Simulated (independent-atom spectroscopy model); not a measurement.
**InPS₄: photoelectron survey**

Material: InPS₄, density 3.178 g/cm³ (from a cell in the Crystallography Open Database). Simulated without chemical shifts from Dirac-Slater cross sections, dipole angular factors and TPP-2M paths; analyser transmission is flat. The TPP-2M gap parameter is set to 0, which shortens the paths if the solid is an insulator. The tabulated P 2p energy lies about 5 eV above that of elemental phosphorus, near the values of phosphates. At this photon energy non-dipole terms are ignored and TPP-2M is extrapolated. Listed are full shells bound by more than 14 eV, with kinetic energy above 150 eV and area above 1 % of the strongest (a doublet is listed only if both partners pass the cuts on binding and kinetic energy, and then whole if its stronger partner passes 1 %); Auger lines and the 2s levels of N, O and F are left out, and shallow levels are bands in real solids.

Conditions: photon energy 2984.3 eV, 54.7° between source and analyser.

```
binding energy (eV)  assignment  relative intensity
               16.9    In 4d5/2                 3.5
               17.7    In 4d3/2                 2.5
               73.5       In 4p                11.7
              122.9       In 4s                 4.1
              135.3     P 2p3/2                 1.5
              136.2     P 2p1/2                0.78
              162.5     S 2p3/2                 8.8
              163.6     S 2p1/2                 4.5
              189.3        P 2s                 4.4
              230.9        S 2s                22.0
              443.9    In 3d5/2                27.2
              451.4    In 3d3/2                19.1
              665.3    In 3p3/2                37.0
              703.2    In 3p1/2                19.3
              827.2       In 3s                15.7
             2145.5        P 1s                29.3
             2472.0        S 1s               100.0
```
